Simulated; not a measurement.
## Varying the input for NbRu

The reference input for the program (plane-wave DFT with PAW):

```yaml
crystal:
  lattice:
    - [3.0, 0.0, 0.0]
    - [0.0, 3.0, 0.0]
    - [0.0, 0.0, 3.38]
  atoms:
    - { symbol: Nb, position: [0.0, 0.0, 0.0] }
    - { symbol: Ru, position: [0.5, 0.5, 0.5] }
basis:
  ecutwfc: 420
kpoints:
  mp_grid: { grid: [6, 6, 4] }
hamiltonian:
  xc: pbe
scf:
  occupations: { method: gaussian, width: 0.1 }
output:
  forces: true
  stress: true
  eigenvalues: true
```

Command:

```bash
dft run input.yaml --threads 1 --pin off --max-ram 1331MiB --backend cpu --events-out ev --progress --plain --runs-dir out
```

The run converges in 6 SCF iterations on 30 irreducible k-points: pressure 13.38 GPa, no gap.

These settings were drawn at random to show what each does; none of the numbers is a converged property of the crystal. Each trial's input is given as a difference from the reference's; energies are extrapolated to zero smearing where there is one, and pressure is positive in compression.

Trial 1:

```diff
 basis:
-  ecutwfc: 420
+  ecutwfc: 290
+  ecutrho_ratio: 5
 scf:
+  mixing: { beta: 0.19, preconditioner: ldos }
+  max_iter: 69
```

What happens?

The run converges in 6 SCF iterations on 30 irreducible k-points: energy 152 meV per atom above the reference, pressure 13.22 GPa, no gap. It warns that the cutoff lies under the recommended one, 420 eV for these potentials.

Trial 2:

```diff
 kpoints:
-  mp_grid: { grid: [6, 6, 4] }
+  mp_grid: { grid: [-2, 2, 2] }
 scf:
+  n_extra_bands: 0
+  max_iter: 77
```

What does the program give?

The program refuses the input:

```text
Error: YAML parse error: error: line 12 column 21: invalid u32
```

Next try, with these keys changed back:

```diff
 kpoints:
-  mp_grid: { grid: [-2, 2, 2] }
+  mp_grid: { grid: [6, 6, 4] }
```

The program refuses the input:

```text
Error: inconsistent input (scf.n_extra_bands, scf.occupations.method): n_bands = 15 leaves no empty band above the 15 bands per channel that the deck's 29 electrons occupy, and the occupations search for the Fermi level (a smearing at a finite width, or tetrahedra): a level found among occupied bands alone can fill a metal as an insulator …
```